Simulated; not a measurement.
**A short bond in V2H**

```
CELL_PARAMETERS angstrom
2.23000 -1.50000 0.00000
2.23000 1.50000 0.00000
-0.42747 0.00000 4.43947
ATOMIC_POSITIONS crystal
V 0.75000 0.75000 0.75000
V 0.25000 0.25000 0.25000
H 0.50000 0.50000 0.00000
```

The cell is entry 2300580 of the Crystallography Open Database, unrelaxed; the entry departs somewhat from later or room-temperature determinations.

Its shortest bond, of 1.651 Å between atom 1 (V) and the nearest image of atom 3 (H), is scaled by moving both atoms along it, with the cell held and the other atoms too. The force apart is half the difference of the two atoms' forces along the bond; it holds the pull and push of their other neighbours too.

Level of theory: DFT with PBEsol, scalar-relativistic, in the program; a Γ-centred 11×11×6 k mesh, Fermi–Dirac smearing of 0.05 eV, spin-polarised from start moments V1 1.5, V2 1.5 μB. LAPW: all electrons, basis error target 1 meV/atom; PAW: frozen-core files, cutoff 420 eV.

Energies are extrapolated to zero smearing and count from the unscaled cell; pressure is positive in compression; gaps take the mesh and a band path. No temperature or zero-point motion is included.

The start moments died away, and the runs ended non-magnetic. The PAW files were made under PBE.

| bond (Å) | force apart (eV/Å) | P LAPW (GPa) | ΔE LAPW (eV/atom) | P PAW − LAPW (GPa) | ΔE PAW − LAPW (meV/atom) | force PAW − LAPW (eV/Å) |
| --- | --- | --- | --- | --- | --- | --- |
| 1.651 | 0.91 | -8.06 | 0.000 | 0.02 | 0.0 | 0.000 |
| 1.321 | 9.07 | 4.35 | 0.477 | 0.06 | 0.5 | 0.018 |
| 1.238 | 12.72 | ? | 0.774 | 0.05 | 1.1 | 0.020 |

(1) Fill in "P LAPW (GPa)" for the row "1.238".

(2) How do the Löwdin populations by LAPW change from the unscaled cell to the last row, on the two atoms of the bond?

Results:

(1) 10.88.

(2) V1 3d 4.05 → 4.19, H3 1s 1.22 → 1.14 electrons an atom. These are projections on the shells that the free atoms fill; 0.26 e a cell lies outside them at the start and 0.26 e at the end.

Timing: 6 timed runs behind this (inputs of 3 atoms) needed 19 s to 7.4 min of wall time each (median 81 s), on one thread of Intel Xeon Platinum 8259CL (Skylake/Cascade Lake). Launch command: `dft run input.yaml --threads 1 --pin off --max-ram 3072MiB --backend cpu --events-out ev --progress --plain --runs-dir out`. The hosts were shared with other jobs. The program was a development build.
